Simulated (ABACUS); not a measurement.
**Ca3SnO under changes of volume**

One of the cells (22.592 Å³/atom); the others are scaled copies at fixed shape and fractional positions:

```
Sn Ca O
1.0
     4.83400    0.00000    0.00000
     0.00000    4.83400    0.00000
     0.00000    0.00000    4.83400
Sn Ca O
1 3 1
Direct
  0.00000 0.00000 0.00000
  0.50000 0.50000 0.00000
  0.50000 0.00000 0.50000
  0.00000 0.50000 0.50000
  0.50000 0.50000 0.50000
```

- Program: ABACUS 3.10.1
- Functional: PBE
- Potentials or basis: PseudoDojo NC SR 0.4.1 PBE standard
- Cutoff: 1143 eV
- Density cutoff: 4572 eV
- Basis: plane waves
- k mesh: 6 × 6 × 6
- Occupations: fermi-dirac, width 0.05 eV
- Spin: no spin polarisation

| volume (Å³/atom) | energy over the lowest point (meV/atom) | pressure (GPa) |
| --- | --- | --- |
| 21.236 | 17.97 | 4.2 |
| 21.688 | 8.23 | 2.7 |
| 22.140 | ? | ? |
| 22.592 | 0.00 | 0.3 |
| 23.044 | 0.78 | -0.8 |
| 23.495 | 4.43 | -1.8 |
| 23.947 | 10.61 | -2.6 |

Q: What does the run at 22.140 Å³/atom give?

A: Energy over the lowest point 2.36 meV/atom; pressure 1.4 GPa.

Worked out: A Birch-Murnaghan fit of order 3 (a polynomial in V^(-2/3)) to the other rows has its minimum at 22.70 Å³/atom with B0 = V·E''(V) = 55 GPa and B' = 4.2. It gives 2.36 meV/atom at 22.140 Å³/atom, against the run's 2.36, and -dE/dV = 1.4 GPa, against 1.4.

Energies are extrapolated to zero smearing.

Cost: 7 timed runs behind this (PBE equation of state; inputs of 5 atoms) took 36 to 54 s of wall time each (median 37 s), on 4 MPI ranks of Intel Xeon Platinum 8375C (Ice Lake). Launch command: `OMP_NUM_THREADS=1 mpirun -np 4 abacus > log`. The hosts were shared with other jobs, which can slow a run.
